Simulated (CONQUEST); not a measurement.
Crystal: SnSb (Stistaite).

```
Sb Sn
1.0
     4.30683    0.00000    0.00000
     0.00000    7.45965    0.00000
     0.00000    0.00000   10.72124
Sb Sn
6 6
Direct
  0.00000 0.00000 0.50000
  0.00000 0.33333 0.16667
  0.00000 0.66667 0.83333
  0.50000 0.16667 0.83333
  0.50000 0.50000 0.50000
  0.50000 0.83333 0.16667
  0.00000 0.00000 0.00000
  0.00000 0.33333 0.66667
  0.00000 0.66667 0.33333
  0.50000 0.16667 0.33333
  0.50000 0.50000 0.00000
  0.50000 0.83333 0.66667
```

```yaml
Program: CONQUEST 1.3
Task: single point
Functional: PBE
Potentials_or_basis: PseudoDojo NC PBE, DZP, grid cutoff 120 Ha
k_mesh: 6 × 4 × 3
Occupations: fermi-dirac, width 0.05 eV
Spin: no spin polarisation
```

On this cell: pressure 1.9 GPa; largest force 0.007 eV/Å; band gap on the k mesh none (metal or under the smearing width).

The same run follows on a disturbed copy (atoms moved at random, drawn with an rms of 0.05 Å):

```
Sb Sn
1.0
     4.30683    0.00000    0.00000
     0.00000    7.45965    0.00000
     0.00000    0.00000   10.72124
Sb Sn
6 6
Direct
  0.49917 0.16660 0.82941
  0.49917 0.49994 0.49607
  0.49917 0.83327 0.16274
  0.99917 0.33327 0.16274
  0.99917 0.66660 0.82941
  0.99917 0.99994 0.49607
  0.49267 0.16876 0.33112
  0.49267 0.50209 0.99779
  0.49267 0.83542 0.66446
  0.99267 0.00209 0.99779
  0.99267 0.33542 0.66446
  0.99267 0.66876 0.33112
```

**Question.** What does the disturbed cell give?

**Answer.** The energy (extrapolated to zero smearing) moves by +0.5 meV/atom; pressure 2.0 GPa; largest force 0.069 eV/Å; band gap on the k mesh none (metal or under the smearing width).

Forces on the atoms (eV/Å):
```
Sb  -0.054  0.030  0.032
Sb  -0.054  0.029  0.029
Sb  -0.053  0.028  0.024
Sb  -0.053  0.028  0.024
Sb  -0.054  0.030  0.032
Sb  -0.054  0.029  0.029
Sn   0.047 -0.026 -0.030
Sn   0.047 -0.029 -0.034
Sn   0.047 -0.030 -0.030
Sn   0.047 -0.029 -0.034
Sn   0.047 -0.030 -0.030
Sn   0.047 -0.026 -0.030
```

Stress tensor (GPa, compression positive):
```
 2.36  0.02 -0.03
 0.02  2.38  0.09
-0.03  0.09  1.12
```

The forces don't sum to zero, so they hold noise of the program's grid.

Caveats: the box holds several primitive cells, so bands are folded and the points are those of the box's own zone; the basis of atomic orbitals isn't converged, which shifts pressures, moduli and gaps.

Timing: of two timed runs behind this (PBE single point), the shorter took 95 s of wall time and the longer 1.8 min, on one thread of AMD EPYC 9R45 (Zen 5). Launch command: `Conquest`. The hosts were shared with other jobs.
